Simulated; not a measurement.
Au:

```
CELL_PARAMETERS angstrom
0.00000 2.03500 2.03500
2.03500 0.00000 2.03500
2.03500 2.03500 0.00000
ATOMIC_POSITIONS crystal
Au 0.00000 0.00000 0.00000
```

Base run:

| Item | Value |
| --- | --- |
| Program | unnamed code |
| Functional | PBEsol |
| Potentials or basis | all-electron LAPW, non-relativistic |
| Cutoff | 250 eV |
| Density cutoff | 999 eV |
| Basis error allowed | 0.001 eV/atom |
| k mesh | 11 × 11 × 11 |
| Occupations | fermi-dirac, width 0.05 eV |
| Spin | no spin polarisation |

Its results: pressure 28.7 GPa.

Q: The run is repeated on the same cell with these changes: potentials or basis from all-electron LAPW, non-relativistic to all-electron LAPW, scalar-relativistic. What comes out?

A: Pressure 1.7 GPa.

Caveats: the pressure on the cell as given is tens of GPa (some runs); relativity is left out, which matters for the heavier elements (some runs).

Not every run made on this cell is shown here.

Cost: of two timed runs behind this (PBEsol band structure), the shorter needed 9.1 s of wall time and the longer 9.5 s, on one thread of Arm Neoverse V1. The hosts were shared, so the times are rough. The program was a development build.
